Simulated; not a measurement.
The calculation used DFT PBE, scalar-relativistic, plane waves, PAW. All cells share a 420 eV cutoff and Γ-centred k meshes spaced at most about 0.3 Å⁻¹ (about 0.25 or finer for metals, 2π included). No spin polarisation.

These are static total energies at zero pressure.

Question: Order these relaxed structures of PtS2 by energy, lowest first, with the energy over the lowest of them.
A.

```
Pt S
1.0
     0.00000    2.98625    2.98625
     2.98625    0.00000    2.98625
     2.98625    2.98625    0.00000
Pt S
1 2
Direct
  0.00000 0.00000 0.00000
  0.25000 0.25000 0.25000
  0.75000 0.75000 0.75000
```

B.

```
Pt S
1.0
     3.51074    0.00000    0.00000
    -1.75537    3.04039    0.00000
     0.00000    0.00000   11.07861
Pt S
2 4
Direct
  0.33333 0.66667 0.25000
  0.66667 0.33333 0.75000
  0.33333 0.66667 0.62547
  0.66667 0.33333 0.12547
  0.33333 0.66667 0.87453
  0.66667 0.33333 0.37453
```

C.

```
Pt S
1.0
    -2.81947    2.81947    3.15322
     2.81947   -2.81947    3.15322
     2.81947    2.81947   -3.15322
Pt S
2 4
Direct
  0.75000 0.75000 0.00000
  0.25000 0.25000 0.00000
  0.62992 0.12992 0.75983
  0.37008 0.87008 0.24017
  0.87008 0.62992 0.50000
  0.12992 0.37008 0.50000
```

Answer: B (0 meV/atom), A (58 meV/atom), C (249 meV/atom). Forms: B 2H molybdenite type, P6_3/mmc; A fluorite type, Fm-3m; C I4/mcm. Counting S atoms around Pt (those within 1.25 times the shortest such distance or 1.15 times the sum of covalent radii): B has Pt 6; A has Pt 8; C has Pt 8. C holds S–S pairs (shortest 2.07 Å) (bonds between like non-metal atoms; other contacts aren't counted). All come from invented guesses. The lowest form computed isn't among them: it has the cadmium iodide type, space group P-3m1 (No. 164), 24.0 Å³/atom, is reached from a cell as deposited in COD and lies 0.57 eV/atom below the best shown. Even the lowest of the cells shown lies +0.20 eV/atom against the elements.

No dispersion correction is applied, so the spacing and binding between layers, chains or molecules are poorly described (P6_3/mmc), and this can change margins and order among such cells. These runs have no spin–orbit coupling, which can matter for Pt. Cells relaxed within their symmetry can be saddle points. Some candidate types were left out of the draw beforehand, so a known form may be missing.
